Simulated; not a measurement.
**Cs3Sb: the cell at several levels of theory**

An exercise on one series of results from a longer session: the logs are not shown, and one member is left open.

Code: an electronic-structure code. PAW datasets, plane waves, zero pressure. Spin-unpolarised throughout; all numbers are computed.

## The cell

Space group Fm-3m (No. 225), cubic; a = 9.246 Å in the conventional setting, 49.39 Å³ an atom. Cs has 4 Cs at 4.00 Å and 4 Sb at 4.00 Å; Cs has 8 Cs at 4.00 Å; Sb has 8 Cs at 4.00 Å.

Structure file:

```cif
data_structure
_symmetry_space_group_name_H-M 'P 1'
_symmetry_Int_Tables_number 1
_cell_length_a 6.5376
_cell_length_b 6.5376
_cell_length_c 6.5376
_cell_angle_alpha 60.000
_cell_angle_beta 60.000
_cell_angle_gamma 60.000
_cell_volume 197.58
loop_
_atom_site_label
_atom_site_type_symbol
_atom_site_fract_x
_atom_site_fract_y
_atom_site_fract_z
_atom_site_occupancy
Cs1 Cs 0.75000 0.75000 0.75000 1
Cs2 Cs 0.25000 0.25000 0.25000 1
Cs3 Cs 0.50000 0.50000 0.50000 1
Sb1 Sb 0.00000 0.00000 0.00000 1
```

Set-up of the first run:

Input file input.yaml:

```yaml
crystal:
  lattice:
    - [0.0, 4.6227803162, 4.6227803162]
    - [4.6227803162, 0.0, 4.6227803162]
    - [4.6227803162, 4.6227803162, 0.0]
  atoms:
    - { symbol: Cs, position: [0.75, 0.75, 0.75] }
    - { symbol: Cs, position: [0.25, 0.25, 0.25] }
    - { symbol: Cs, position: [0.5, 0.5, 0.5] }
    - { symbol: Sb, position: [0.0, 0.0, 0.0] }
kpoints:
  mp_grid: { grid: [4, 4, 4] }
hamiltonian:
  xc: pbe
scf:
  occupations: { method: fermi_dirac, width: 0.02 }
relax:
  f_tol: 0.005
  cell: {}
output:
  write_density: true
  write_potential: true
  elf: true
  volumetric_format: npy
```

Command:

```bash
$ dft run input.yaml --threads 2 --pin off --max-ram 2211MiB --backend cpu --events-out ev --progress --plain --runs-dir out
```

Among the steps run: Relaxation with PBE; Relaxing with r2SCAN; Relaxation with PBEsol; Relaxing with LDA.

One of the session's tables, all rows but one given; the rest of the session is left out.

It belongs to the step «The cells side by side». 

| level | a (Å) | volume (Å³/atom) |
| --- | --- | --- |
| PBE | 9.334 | 50.829 |
| r2SCAN | 9.215 | 48.899 |
| PBEsol | 9.035 | 46.097 |
| LDA | ? | ? |

Estimate the missing values for LDA.

As computed: a (Å): 8.817; volume (Å³/atom): 42.834. In the column «a (Å)» it is the lowest.

The volume runs from LDA (least) to PBE (most), a spread of 18.7 %, or 5.9 % in length if all axes shared it alike.

Wall times with 4 atoms in the input: PBE relaxation, 5 s; PBEsol relaxation, 5.2 s; LDA relaxation, 5.9 s; r2SCAN relaxation, 13 s. They ran on 2 threads of Intel Xeon Platinum 8488C (Sapphire Rapids). Each time covers all that its run computed. The hosts were shared with other jobs. The program was a development build.
